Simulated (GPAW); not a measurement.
CoO2: single point with RPBE

The system is CoO2, a slab with vacuum.

```xyz
3
Lattice="2.8208 0.0000 0.0000 -1.4104 2.4429 0.0000 0.0000 0.0000 16.6961" Properties=species:S:1:pos:R:3 pbc="T T T"
O     1.4104    0.8143    7.5000
Co    0.0000    0.0000    8.3481
O     0.0000    1.6286    9.1961
```

The cell isn't the ideal one: the (0 0 1) slab of CoO2, cut from the database cell, not relaxed.

| Item | Value |
| --- | --- |
| Program | GPAW 26.7.0 |
| Task | single point |
| Functional | RPBE |
| Potentials or basis | the program's PAW data sets (release 1.2.1) made for this functional |
| Cutoff | 600 eV |
| Basis | pw |
| k mesh | 11 × 11 × 1 |
| Occupations | fermi-dirac, width 0.05 eV |
| Spin | collinear spin, ferromagnetic start |
| Starting moments | [0.0, 2.0, 0.0] μB |

```json
{
  "Largest force": "2.075 eV/Å",
  "Band gap on the k mesh": "none (metal or under the smearing width)",
  "Net moment": "0.77 μB per cell",
  "Site moments": "O +0.06; Co +0.57 μB",
  "Dipole across the slab": "0.00 e·Å",
  "Work function of the upper face": "7.15 eV",
  "Work function of the lower face": "7.15 eV"
}
```

Forces in eV/Å, atoms in the order of the input:
```
O    0.000  0.000 -2.075
Co   0.000  0.000  0.000
O    0.000  0.000  2.075
```

Levels at points of the mesh, in eV from the Fermi level:
Spin up:
```
           k point  band 8  band 9  band 10  band 11  band 12  band 13  band 14  band 15
(0.00, 0.00, 0.00)   -1.88   -1.51    -1.51     0.11     2.95     2.95     6.39     6.75
```
Spin down:
| k point | band 6 | band 7 | band 8 | band 9 | band 10 | band 11 | band 12 | band 13 | band 14 | band 15 |
| --- | --- | --- | --- | --- | --- | --- | --- | --- | --- | --- |
| (0.00, 0.00, 0.00) | -1.64 | -1.40 | -1.40 | -1.30 | -1.30 | 0.72 | 3.25 | 3.25 | 6.42 | 6.79 |

Run time: 38 s on 1 thread of Intel(R) Xeon(R) 6975P-C (Granite Rapids), with other jobs on the host, peak memory 0.24 GiB.

Caveat: these data sets are soft for forces on short bonds; semilocal functionals often make such compounds metallic where correlation or magnetic order opens a gap, which also shifts bond lengths.
